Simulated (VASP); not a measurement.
Crystal: TiNCl.

```xyz
6
Lattice="3.2580 0.0000 0.0000 0.0000 3.9370 0.0000 0.0000 0.0000 7.8030" Properties=species:S:1:pos:R:3 pbc="T T T"
Ti    0.0000    1.9685    0.7803
Ti    1.6290    0.0000    7.0227
N     1.6290    1.9685    7.4128
N     0.0000    0.0000    0.3901
Cl    1.6290    1.9685    2.5750
Cl    0.0000    0.0000    5.2280
```

```yaml
Program: VASP 6.6.1
Task: relaxation of cell and atoms
Functional: r2SCAN
Potentials_or_basis: VASP PAW PBE potentials, release 64 (Ti_sv, N, Cl)
Cutoff: 600 eV
k_mesh: 8 × 8 × 4
Occupations: gaussian, width 0.03 eV
Spin: no spin polarisation
```

At the start: pressure 1.0 GPa; volume 16.68 Å³/atom.

Task: Where does the relaxation end?

Result: Over 18 steps the energy falls by 3.8 meV/atom and the volume is 17.34 Å³/atom (+4.0 %); space group Pmmn (No. 59, to 0.05 Å).

Step by step:
```tsv
step	energy change (eV)	largest force (eV/Å)	pressure (GPa)	volume (Å³)
1	0.0000	0.4495	1.04	100.09
2	-0.0080	0.2978	-0.71	101.66
3	-0.0143	0.1504	-0.04	101.02
4	-0.0162	0.0565	0.19	101.07
5	-0.0164	0.0600	0.28	101.08
6	-0.0173	0.0511	-0.11	101.53
7	-0.0174	0.0514	-0.19	101.64
8	-0.0182	0.0490	-0.13	101.74
9	-0.0194	0.0428	0.03	102.02
10	-0.0194	0.0421	0.06	102.06
11	-0.0199	0.0421	0.07	102.20
12	-0.0210	0.0404	0.02	102.62
13	-0.0224	0.0396	-0.01	103.47
14	-0.0226	0.0395	-0.03	103.86
15	-0.0227	0.0557	0.12	104.09
16	-0.0229	0.0230	0.05	103.99
17	-0.0228	0.0305	-0.07	104.19
18	-0.0229	0.0033	0.00	104.06
```

Final structure:
```
Ti N Cl
1.0
     3.26451    0.00000    0.00000
     0.00000    3.93703    0.00000
     0.00000    0.00000    8.09641
Ti N Cl
2 2 2
Direct
  0.00000 0.50000 0.09583
  0.50000 0.00000 0.90417
  0.50000 0.50000 0.95385
  0.00000 0.00000 0.04615
  0.50000 0.50000 0.32199
  0.00000 0.00000 0.67801
```

Caveat: the PAW data sets were made with another functional, which shifts forces and pressure a little.

Time and hardware: the r2SCAN cell relaxation behind this (6 atoms in its input) needed 40 min on 2 MPI ranks of Intel Xeon 6975P-C (Granite Rapids). Command: `mpirun -np 2 vasp_std > vasp.out`. The host was shared, so the time is rough.
